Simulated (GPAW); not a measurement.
Runs of GPAW 26.7.0 on LaS. The structure is cubic, space group Fm-3m (No. 225). The conventional cell has a = 5.854 Å, b = 5.854 Å, c = 5.854 Å, α = 90.00°, β = 90.00°, γ = 90.00°. La (site symmetry m-3m) is surrounded by 6 S at 2.93 Å. S (site symmetry m-3m) is surrounded by 6 La at 2.93 Å. 

```csv
task,level,potentials or basis,spin,U,cell,k mesh,cutoff (eV),maxiter,optimizer,fmax,max steps,convergence,mesh quality,gap on the mesh (eV),pressure (GPa),relaxed volume (Å³/atom)
relaxation of cell and atoms,LDA+U,"the program's PAW data sets (release 1.2.1) made for this functional, pw",off,La f U = 4 eV,relaxed,8 × 8 × 8,800,150,BFGS,0.02 eV/Å,100,density=1e-05 forces=0.0001,not flagged,none,0.1,(a)
relaxation of cell and atoms,LDA,"the program's PAW data sets (release 1.2.1) made for this functional, pw",off,-,relaxed,8 × 8 × 8,800,150,BFGS,0.05 eV/Å,60,density=1e-05 forces=0.0001,not flagged,none,0.2,24.00
one-shot levels on a semilocal density,LDA,"the program's PAW data sets (release 1.2.1) made for this functional, pw",off,-,as given,5 × 5 × 5,600,150,-,-,-,-,coarse,none,-3.7,-
single point,HSE06,"GPAW PAW data sets (gpaw-data 1.2.1), pw",off,-,as given,3 × 3 × 3,600,60,-,-,-,-,coarse,none,-,-
```

Alike in all rows: smearing fermi-dirac 0.05 eV.

Problem. Estimate the missing entries.

Solution. (a) 24.15.

Caveats: some runs use coarse meshes; one-centre terms of the f shell are cut off; the real-space grid changes only in steps as the cell moves (some runs); U without spin polarisation on a metal has little footing (some runs); the cutoff is short for stress and forces, so pressures can be off by a GPa or more (some runs); one-shot exact exchange on a metal's smeared states is rough (some runs); exact exchange converges slowly with the k mesh, and this mesh is small (some runs); the PAW data sets were made with another functional, which shifts forces and pressure a little (some runs).

A k mesh can miss the band edges, and the runs leave out spin-orbit coupling on La.

A gap of «none» marks a metal or a gap under the smearing width.

Not every run made on this cell is shown here.

Timing: 4 timed runs behind this (inputs of 2 atoms) needed 89 s to 20 min of wall time each, on one thread of Arm Neoverse V1. Among them: LDA+U cell relaxation, 89 s; LDA cell relaxation, 92 s; HSE06 single point, 20 min. The times give a sense of scale, and aren't a controlled comparison. The hosts were shared, so the times are rough.
